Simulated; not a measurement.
Level of theory: DFT, PBE+U (U_eff = 6 eV on X's open shell), scalar-relativistic, collinear spin; plane waves to 420 eV with PAW datasets, Γ-centred 8×8×6 mesh, 0.05 eV Gaussian smearing. The datasets are the program's generated set soft_2.

A compound X2Mo2C3 has these computed properties.

```json
{"Space group": "C2/m (No. 12)", "Conventional cell": "a = 11.924 Å, b = 3.375 Å, c = 5.785 Å, α = 90.00°, β = 113.49°, γ = 90.00°", "Volume": "15.25 Å³/atom", "Band gap": "zero (metallic)", "Density of states at the Fermi level": "0.20 states/(eV·atom)", "Magnetic state": "ferromagnetic (the only order tried)", "Site spin moments": "X 6.94; Mo -0.06 μB", "Spin moment of the cell": "14.10 μB", "Bader charges": "X 1.50; Mo 0.87; C -1.57, -1.60 e", "f electrons (orthogonalised atomic orbitals)": "X 7.03", "Bulk modulus (Birch–Murnaghan)": "148 GPa", "Pressure derivative B0′": "4.6"}
```

Sites: X on 4i, Mo on 4i, C on 4i, C on 2a.

Problem. Which element is X?
A. Gd
B. Tb
C. Dy
D. Eu

Solution. A. X is Gd, so the compound is Gd2Mo2C3.

The chain of runs began from a measured cell (COD), expanded in volume.

No spin–orbit coupling, a notable omission for heavy elements. The run wasn't fully tested for a lower electronic state. Site moments are of spin, integrated over atomic spheres.

Cost: 5 of the runs behind this (inputs of 7 atoms) needed 2.6 to 4.1 min of wall time each (median 3.9 min), on 4 threads of Arm Neoverse V1. Launch command: `dft run input.yaml --threads 4 --pin off --max-ram 8192MiB --backend cpu --events-out ev --progress --plain --runs-dir out`. The hosts were shared, so the times are rough. The program was a development build.
